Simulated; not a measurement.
Turn this script for the Python package of the program (0.2.0) into the input file that the command-line program reads.

Run as a notebook:

In [1]:
```python
import dft as az
import numpy as np
```

In [2]:
```python
params = {
    "occupations": "fixed",
    "kmesh": (12, 12, 4),
}
```

In [3]:
```python
cell = (
    az.Lattice.from_parameters(3.188316, 3.188316, 5.290074, alpha=90, beta=90, gamma=120)
    .space_group(186)
    .atom("B", [2 / 3, 1 / 3, 0.500407])
    .atom("P", [2 / 3, 1 / 3, 0.874593])
)
```

In [4]:
```python
len(cell.resolved().sites)
```
Out [4]:
```text
4
```

In [5]:
```python
model = (
    cell.calculation()
    .functional(az.Functional.LDA)
    .pseudopotentials("paw")
    .occupations(params["occupations"])
    .kpoints(*params["kmesh"])
)
res = model.elastic(az.ElasticMode.CLAMPED_ION).run(threads=1)
elastic = res.elastic
```
```text
DeckWarning: basis.ecutwfc = 420 eV, auto-derived from the records' recommended cutoffs: set by B (normal level)
```

In [6]:
```python
print("C_ij (GPa), Voigt order xx yy zz yz xz xy")
for row in elastic.c_gpa:
    print(" ".join(f"{value:8.1f}" for value in row))
print("smallest eigenvalue of C:", round(elastic.stability.min_eigenvalue_gpa, 1), "GPa; tensor positive definite:", elastic.stability.min_eigenvalue_gpa > 0)
# averaged moduli need a positive definite tensor
if elastic.stability.min_eigenvalue_gpa > 0:
    m = elastic.moduli
    print(f"K = {m.k_hill_gpa:.1f}, G = {m.g_hill_gpa:.1f}, E = {m.youngs_gpa:.1f} GPa, Poisson ratio {m.poisson:.3f}, K/G = {m.k_hill_gpa / m.g_hill_gpa:.2f}")
```
```text
C_ij (GPa), Voigt order xx yy zz yz xz xy
   419.7     43.9      8.6     -0.0      0.0      0.0
    43.9    419.7      8.6     -0.0      0.0     -0.0
     8.5      8.5    462.4     -0.0      0.0      0.0
    -0.0     -0.0      0.0    145.7     -0.0      0.0
    -0.0      0.0     -0.0     -0.0    145.7     -0.0
     0.0     -0.0     -0.0     -0.0     -0.0    187.9
smallest eigenvalue of C: 145.7 GPa; tensor positive definite: True
K = 158.2, G = 176.1, E = 385.3 GPa, Poisson ratio 0.094, K/G = 0.90
```

`input.yaml`:
```yaml
crystal:
  lattice:
    a: 3.188316
    b: 3.188316
    c: 5.290074
    alpha: 90.0
    beta: 90.0
    gamma: 120.0
  space_group: 186
  atoms:
    - { symbol: B, position: [0.6666666666666666, 0.3333333333333333, 0.500407] }
    - { symbol: P, position: [0.6666666666666666, 0.3333333333333333, 0.874593] }
kpoints:
  mp_grid:
    grid: [12, 12, 4]
hamiltonian:
  xc: lda
  pseudopotentials:
    kind: paw
scf:
  occupations:
    method: fixed
elastic:
  mode: clamped_ion
```

With fixed filling the reported Fermi level is the top filled level among the k-points of the SCF. A positive definite tensor excludes instabilities under uniform strain alone; phonons elsewhere in the zone can still be imaginary. The cell stands under -4.7 GPa at these settings. These are clamped-ion constants: where atoms have free coordinates under strain, the relaxed-ion ones can be far smaller or negative, so this tensor doesn't settle whether the crystal is stable. This cell is a computed structure, which may not be the phase found in nature. Warnings are shown shortened and without file and line. The constants belong to the cell that was strained; where it wasn't relaxed first it may be under stress. Timing: 47 s on 1 thread of Intel(R) Xeon(R) Processor @ 2.30GHz, on a shared host, peak memory 0.59 GiB.

(A comment or docstring line of the script was reworded after the run, the code is as it ran; lines on the test bed's own set-up are left out of the output.)
